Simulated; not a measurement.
Here is a calculation.

Contents of input.yaml:

```yaml
crystal:
  lattice:
    - [3.7500238339, 0.0, 0.0]
    - [-1.875011917, 3.2476159049, 0.0]
    - [0.0, 0.0, 24.232108788]
  atoms:
    - { symbol: Se, position: [0.33333333, 0.66666666, 0.309506699] }
    - { symbol: Zr, position: [0.66666667, 0.33333334, 0.3761800593] }
    - { symbol: S, position: [0.0, 0.0, 0.4331974566] }
    - { symbol: Se, position: [0.33333333, 0.66666666, 0.5668025434] }
    - { symbol: Zr, position: [0.66666667, 0.33333334, 0.6334759038] }
    - { symbol: S, position: [0.0, 0.0, 0.690493301] }
hamiltonian:
  xc: pbe
  pseudopotentials: { kind: paw, source: jth }
kpoints:
  mp_grid: { grid: [8, 8, 1] }
scf:
  occupations: { method: fermi_dirac, width: 0.05 }
output:
  forces: true
  eigenvalues: true
relax:
  f_tol: 0.02
  max_steps: 40
  constraints: [{ sites: [0, 1, 2] }]
efield:
  axis: 3
  dipole_correction: true
  ramp_width: 0.04
```

Potentials or basis: JTH PAW.

Command:

```sh
$ dft run input.yaml --threads 4 --pin off --max-ram 11264MiB --backend cpu --events-out ev --progress --plain --runs-dir out
```

(1) Estimate the band gap on the k mesh.

(2) Estimate the dipole across the slab.

(3) What does it give for the energy gained by relaxing?

Answers

(1) 0.75 eV, indirect (least direct gap 1.27 eV).

(2) 0.003 e·Å.

(3) 2.2 meV/atom.

Caveat: without dispersion, layers of such crystals drift apart on relaxing, which shifts levels and gaps.

The PBE relaxation behind this (6 atoms in its input) took 70 s on 4 threads of Arm Neoverse V1, with a peak memory of 1.5 GiB. The host was shared, so the time is rough. The program was a development build.
